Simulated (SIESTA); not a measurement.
Crystal: HfOs.

```
Os Hf
1.0
     3.23900    0.00000    0.00000
     0.00000    3.23900    0.00000
     0.00000    0.00000    3.23900
Os Hf
1 1
Cartesian
  1.6195 1.6195 1.6195
  0.0000 0.0000 0.0000
```

* Program: SIESTA 5.4.2
* Task: single point
* Functional: PBE
* Potentials or basis: PseudoDojo 0.4 standard (PBE files)
* Basis: DZP (energy shift 0.002 Ry)
* Grid cutoff: 800 Ry
* Energy shift: 0.002 Ry
* k mesh: 8 × 8 × 8
* Occupations: fermi-dirac, width 0.05 eV
* Spin: no spin polarisation

On this cell: pressure 6.1 GPa; largest force zero by symmetry; band gap on the k mesh none (metal or under the smearing width).

The same run follows on a disturbed copy (atoms moved at random, drawn with an rms of 0.05 Å):

```
Os Hf
1.0
     3.23900    0.00000    0.00000
     0.00000    3.23900    0.00000
     0.00000    0.00000    3.23900
Os Hf
1 1
Direct
  0.50224 0.49180 0.49271
  0.99492 0.99331 0.99091
```

**Question.** What changes?

**Answer.** The energy (extrapolated to zero smearing) moves by +1.5 meV/atom; pressure 6.1 GPa; largest force 0.236 eV/Å; band gap on the k mesh none (metal or under the smearing width).

Forces on the atoms (eV/Å):
```
Os  -0.224  0.046 -0.055
Hf   0.224 -0.047  0.055
```

Caveats: semicore shells carry a single zeta, which can move pressures by several GPa and volumes by a few percent; the basis of atomic orbitals isn't converged, which shifts pressures, moduli and gaps.

Timing: two timed runs behind this (PBE single point; inputs of 2 atoms) took 1.8 min of wall time each, on one thread of Arm Neoverse V1. Launch command of the longer: `siesta < HfOs.fdf > HfOs.out 2>&1`. The hosts were shared with other jobs, which can slow a run.
